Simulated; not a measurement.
# How the functional changes Li₃Sb (COD cell start)

The compound was started in one structure type and brought to zero pressure at each level (plane-wave PAW code unnamed, Gaussian smearing of 0.05 eV, scalar-relativistic unless SOC, spin–orbit coupling, is named).

The start was a cell as deposited in COD.

The cell at PBEsol (neighbours within 15 % of each site's shortest distance, so a longer bond may be listed from one end only): Symmetry: Fm-3m, No. 225, cubic system. The conventional cell has a = 6.488 Å, b = 6.488 Å, c = 6.488 Å, α = 90.00°, β = 90.00°, γ = 90.00°. Around Li (site symmetry m-3m) lie 8 Li at 2.81 Å. Around Li (site symmetry -43m) lie 4 Li at 2.81 Å and 4 Sb at 2.81 Å. Sb (site symmetry m-3m) is surrounded by 8 Li at 2.81 Å.

| level | cutoff (eV) | k-mesh | final group | a (Å) | V (Å³/atom) | gap (eV) | B0 (GPa) | E_f (eV/atom) |
| --- | --- | --- | --- | --- | --- | --- | --- | --- |
| PBEsol | 420 | 8×8×8 | Fm-3m | 6.488 | 17.07 | 0.72 | 34 | -0.66 |
| r²SCAN | 500 | 10×10×10 | Fm-3m | 6.541 | 17.49 | 1.10 | – | -0.73 |

Task: Estimate the row for PBE (420 eV, 10×10×10 mesh).

Result: final group Fm-3m, a (Å) 6.550, V (Å³/atom) 17.56, gap (eV) 0.71, B0 (GPa) 32, E_f (eV/atom) -0.64.

Volumes against PBE: PBEsol −2.8 %, r²SCAN −0.4 %. PBEsol < PBE is the usual order of volumes: a stronger gradient correction lowers the energy of inhomogeneous, expanded densities and so lengthens the bonds (here 1.0 % in length from PBEsol to PBE, a third of the change in volume). Of these two, the larger cell is the softer: stretching the PBEsol crystal to the PBE volume along its own (Murnaghan) curve would take its modulus to B0 (V0/V)^B0′ = 34 × (17.07/17.56)^3.8 = 31 GPa, against 32 GPa found, so volume alone would soften it more than is found. r²SCAN widens the gap by 0.39 eV over PBE, as meta-GGAs in the generalised Kohn–Sham scheme often do. The formation energy spans 0.09 eV/atom over the functionals (r²SCAN lowest, PBE highest); the spread holds the functional's effect on the elements as well as on the compound.

The heavy elements are treated without spin–orbit coupling. The PAW datasets were made for PBE. Gaps are (generalised) Kohn–Sham gaps. E_f is the formation energy from the elements run alike, at 0 K, without zero-point energy; it is good to about 0.01 eV/atom as a calculation.

All runs used the PAW datasets of the set soft_2.

Wall time of the runs with 4 atoms in the input, where recorded: PBE single point (5 runs), 0.91 to 9.2 s each on 4 threads of Arm Neoverse V2; PBEsol single point (5 runs), 1.1 to 5.1 s each on 4 threads (processor not recorded); r2SCAN single point, 12 s on 4 threads of Arm Neoverse V2. Launch command of the longest: `dft run input.yaml --threads 4 --pin off --max-ram 7168MiB --backend cpu --events-out ev --progress --plain --runs-dir out`. Each time covers all that its run computed. Some hosts were shared, and the program was a development build.
